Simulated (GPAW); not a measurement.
**InCo3N in GPAW: the effect of functional**

The system is InCo3N.

```
CELL_PARAMETERS angstrom
3.82710 0.00000 0.00000
0.00000 3.82710 0.00000
0.00000 0.00000 3.82710
ATOMIC_POSITIONS crystal
In 0.00000 0.00000 0.00000
Co 0.00000 0.50000 0.50000
Co 0.50000 0.00000 0.50000
Co 0.50000 0.50000 0.00000
N 0.50000 0.50000 0.50000
```

The cell comes from a database or a generator and needn't be the stable form of this composition.

Alike in all runs:

* Program: GPAW 26.7.0
* Task: band structure
* Cutoff: 800 eV
* Basis: pw
* k mesh: 5 × 5 × 5
* Occupations: fermi-dirac, width 0.05 eV
* Spin: collinear spin, ferromagnetic start
* Starting moments: [0.0, 2.0, 2.0, 2.0, 0.0] μB

One run gave: pressure 12.9 GPa; moment 2.63 μB. Which functional did it use?
A. r2SCAN
B. PBEsol
C. BLYP
D. LDA

C.

```tsv
functional	potentials or basis	pressure (GPa)	moment (μB)
LDA	the program's PAW data sets (release 1.2.1) made for this functional	-12.9	2.30
PBEsol	PAW data sets generated in the run's folder for this functional	-5.2	2.61
BLYP	PAW data sets generated in the run's folder for this functional	12.9	2.63
r2SCAN	GPAW PAW data sets (gpaw-data 1.2.1)	0.2	3.34
```

Caveats: the PAW data sets were made with another functional, which shifts forces and pressure a little (some runs).

Not every run made on this cell is shown here.

Wall times with 5 atoms in the input: PBEsol band structure, 3.7 min; LDA band structure, 4 min; BLYP band structure, 4.4 min; r2SCAN band structure, 8.6 min. They ran on one thread of Arm Neoverse V2. This isn't a like-for-like benchmark. The hosts were shared, so the times are rough.
